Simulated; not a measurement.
Runs of the program on LaS. Symmetry: Fm-3m, No. 225, cubic system. Conventional cell: a = 5.854 Å, b = 5.854 Å, c = 5.854 Å, α = 90.00°, β = 90.00°, γ = 90.00°. La (site symmetry m-3m) is surrounded by 6 S at 2.93 Å. Around S (site symmetry m-3m) lie 6 La at 2.93 Å.

| task | potentials or basis | k mesh | cutoff (eV) | smearing | basis error allowed | mesh quality | gap on the mesh (eV) | pressure (GPa) |
| --- | --- | --- | --- | --- | --- | --- | --- | --- |
| phonons | all-electron LAPW, scalar-relativistic | 8 × 8 × 8 | 178 | fermi-dirac 0.05 eV | 0.001 eV/atom | not flagged | none | - |
| density of states | all-electron PAW datasets made for the crystal | 8 × 8 × 8 | 280 | fermi-dirac 0.05 eV | - | not flagged | none | -2.0 |
| elastic constants | all-electron LAPW, scalar-relativistic | 6 × 6 × 6 | 178 | fermi-dirac 0.05 eV | 0.001 eV/atom | coarse | none | (a) |
| single point | all-electron LAPW, scalar-relativistic | 5 × 5 × 5 | 168 | fermi-dirac 0.03 eV | 0.001 eV/atom | coarse | none | -2.1 |

Alike in all rows: level PBEsol; no spin polarisation; cell as given.

Question: Estimate the missing entries.

Answer: (a) -2.2.

Caveats: some runs use coarse meshes; a metal's response needs a denser mesh (some runs); the k mesh is thin for a metal, which can move the energy by tens of meV per atom (some runs); the program warned that the printed levels may be off, so bands, gaps and densities of states are rough (some runs); elastic constants of metals need much finer meshes, so these are rough (some runs).

A k mesh can miss the band edges, and the runs leave out spin-orbit coupling on La.

A gap of «none» marks a metal or a gap under the smearing width.

The runs don't all hold the same shells in valence.

Cost: 4 timed runs behind this needed 0.77 to 7.7 s of wall time each, on 2 threads of AMD EPYC 9R45 (Zen 5). Among them: PBEsol single point (2 atoms), 0.77 s; PBEsol phonon run, 7 s; PBEsol elastic-constant run (2 atoms), 7.7 s. Launch command: `dft run input.yaml --threads 2 --pin off --max-ram 6144MiB --backend cpu --events-out ev --progress --plain --runs-dir out`. This isn't a like-for-like benchmark. The hosts were shared, so the times are rough. The program was a development build.
